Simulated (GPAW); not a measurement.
# SnS2 (Berndtite-2T) in GPAW: convergence with convergence criteria

SnS2 (Berndtite-2T):

```
CELL_PARAMETERS angstrom
3.63900 0.00000 0.00000
-1.81950 3.15147 0.00000
0.00000 0.00000 5.86800
ATOMIC_POSITIONS crystal
Sn 0.00000 0.00000 0.00000
S 0.66667 0.33333 0.75000
S 0.33333 0.66667 0.25000
```

```yaml
Program: GPAW 26.7.0
Task: convergence study
Functional: LDA
Potentials_or_basis: the program's PAW data sets (release 1.2.1) made for this functional
Cutoff: 600 eV
Basis: pw
k_mesh: 6 × 6 × 4
Occupations: fermi-dirac, width 0.05 eV
Spin: no spin polarisation
```

These are the settings of the first run; the series varies convergence criteria, with any setting tied to it.

Hardware: 1 thread of Arm Neoverse V1, with other jobs on the host.

| convergence criteria | energy less the tightest run, at zero smearing (meV/atom) | largest force (eV/Å) | SCF cycles | CPU time (s) | peak memory (GiB) |
| --- | --- | --- | --- | --- | --- |
| density=0.001 energy=0.01 eigenstates=0.0001 | 0.00 | 0.037 | 7 | 19 | 0.17 |
| default | 0.00 | 0.041 | 9 | 24 | 0.17 |
| density=1e-05 energy=1e-05 | 0.00 | 0.041 | 10 | 25 | 0.17 |
| density=1e-05 forces=0.0001 | 0.00 | 0.041 | 11 | 26 | 0.17 |
| density=1e-06 energy=1e-06 eigenstates=1e-10 | 0.00 | 0.041 | 11 | 29 | 0.17 |

Against the tightest run, the energy stays within 1 meV/atom from density=0.001 energy=0.01 eigenstates=0.0001 on; the largest force stays within 0.005 eV/Å from density=0.001 energy=0.01 eigenstates=0.0001 on. The tightest run that finished is the yardstick and may itself not be fully converged.
